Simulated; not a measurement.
Crystal: GdNi.

```
CELL_PARAMETERS angstrom
1.88900 -5.18250 0.00000
1.88900 5.18250 0.00000
0.00000 0.00000 4.22100
ATOMIC_POSITIONS crystal
Gd 0.14000 0.86000 0.75000
Gd 0.86000 0.14000 0.25000
Ni 0.42800 0.57200 0.75000
Ni 0.57200 0.42800 0.25000
```

* Program: an electronic-structure code
* Task: relaxation of cell and atoms
* Functional: BLYP
* Dispersion: D4
* Potentials or basis: built-in PAW
* Cutoff: 420 eV (not typed: the program's choice for these potentials)
* k mesh: 8 × 8 × 6
* Occupations: fermi-dirac, width 0.05 eV
* Spin: collinear spin, ferromagnetic start
* Starting moments: [7.0, 7.0, 1.0, 1.0] μB

At the start: volume 20.66 Å³/atom.

Question: Where does the relaxation end?

Answer: It ends after 7 steps and the volume is 20.25 Å³/atom (-2.0 %); space group Cmcm (No. 63, to 0.05 Å); moment 14.23 μB per cell.

Step by step:
| step | energy change (eV) | largest force (eV/Å) | volume (Å³) |
| --- | --- | --- | --- |
| 1 | 0.0000 | 0.2534 | 82.65 |
| 2 | -0.0162 | 0.1790 | 79.70 |
| 3 | -0.0285 | 0.0800 | 80.67 |
| 4 | -0.0322 | 0.0213 | 81.17 |
| 5 | -0.0331 | 0.0207 | 81.00 |
| 6 | -0.0333 | 0.0016 | 81.02 |
| 7 | -0.0329 | 0.0016 | 81.02 |

Final structure:
```cif
data_structure
_symmetry_space_group_name_H-M 'P 1'
_symmetry_Int_Tables_number 1
_cell_length_a 5.4561
_cell_length_b 5.4561
_cell_length_c 4.2691
_cell_angle_alpha 90.000
_cell_angle_beta 90.000
_cell_angle_gamma 140.393
_cell_volume 81.02
loop_
_atom_site_label
_atom_site_type_symbol
_atom_site_fract_x
_atom_site_fract_y
_atom_site_fract_z
_atom_site_occupancy
Gd1 Gd 0.13803 0.86197 0.75000 1
Gd2 Gd 0.86197 0.13803 0.25000 1
Ni1 Ni 0.41816 0.58184 0.75000 1
Ni2 Ni 0.58184 0.41816 0.25000 1
```

Caveat: the plane-wave basis is chosen anew once the cell has moved, so the energies of steps on either side of that aren't comparable; without U or exact exchange the f levels are misplaced, which can close gaps and shift moments and volumes; pairwise dispersion overbinds metals, which lowers pressure and volume; the PAW data sets come from PBE, with cores solved anew for the run's functional, which leaves a small shift of forces and pressure.

The BLYP+D4 cell relaxation behind this (4 atoms in its input) took 97 s (wall time) on 2 threads of Intel Xeon 6975P-C (Granite Rapids), with a peak memory of 0.89 GiB. The command was `dft run input.yaml --threads 2 --pin off --max-ram 5632MiB --backend cpu --events-out ev --progress --plain --runs-dir out`. The host was shared, and the program was a development build.
